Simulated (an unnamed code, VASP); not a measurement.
# C3N4: VASP beside the unnamed code

```
N C
1.0
     3.45676    0.00000    0.00000
     0.00000    3.45676    0.00000
     0.00000    0.00000    3.45676
N C
4 3
Cartesian
  2.6595 0.8580 0.7971
  0.9121 2.5429 0.8465
  2.7126 2.7197 2.7740
  0.9434 0.9060 2.5217
  0.0267 1.7818 -0.1392
  1.8403 0.1164 -0.0515
  -0.1026 -0.0511 1.6226
```

Change from the starting cell: atoms moved at random, drawn with an rms of 0.15 Å.

Alike in both runs: task single point; functional LDA; k mesh 8 × 8 × 8; occupations gaussian, width 0.05 eV; no spin polarisation.

|  | VASP | unnamed code |
| --- | --- | --- |
| version | VASP 6.6.1 | unnamed code |
| potentials or method | VASP PAW LDA potentials, release 64 (N, C) | unnamed-code PAW |
| plane-wave cutoff (eV) | 520 | 420 |
| valence electrons in the cell | 32 | 32 |

```csv
,VASP,unnamed code,unnamed code less VASP
gap on the k mesh at the Fermi level (eV),0.80,0.82,+0.024
least direct gap on the mesh (eV),0.96,0.97,+0.008
pressure (GPa),-1.5,-3.3,-1.72
largest component of the traceless stress (GPa),8.90,8.95,+0.044
rms of the force components (eV/Å),2.911,2.899,-0.0118
```

Atom by atom the forces differ by 0.032 eV/Å (rms over components).

Caveats: the pressure holds a Pulay correction of +1.7 GPa for the finite cutoff (unnamed code); the PAW data sets come from PBE, with cores solved anew for the run's functional, which leaves a small shift of forces and pressure (unnamed code); forces of over 1 eV/Å show positions far from the minimum, so gaps and moduli don't describe the material at rest (unnamed code). A k mesh can miss the band edges.

How long it took:

|  | VASP | unnamed code |
| --- | --- | --- |
| wall time | not given | 9.9 s |
| run on | 1 core | 4 threads |
| processor | Intel Xeon 6975P-C (Granite Rapids) | Intel Xeon at 2.5 GHz (Skylake/Cascade Lake) |
| launch command | `mpirun -np 1 vasp_std > vasp.out` | `dft run input.yaml --threads 4 --pin off --max-ram 11264MiB --backend cpu --events-out ev --progress --plain --runs-dir out` |

Each run was timed once on a shared host, so it is rough. A run may also have computed things that aren't shown. The unnamed code was a development build.
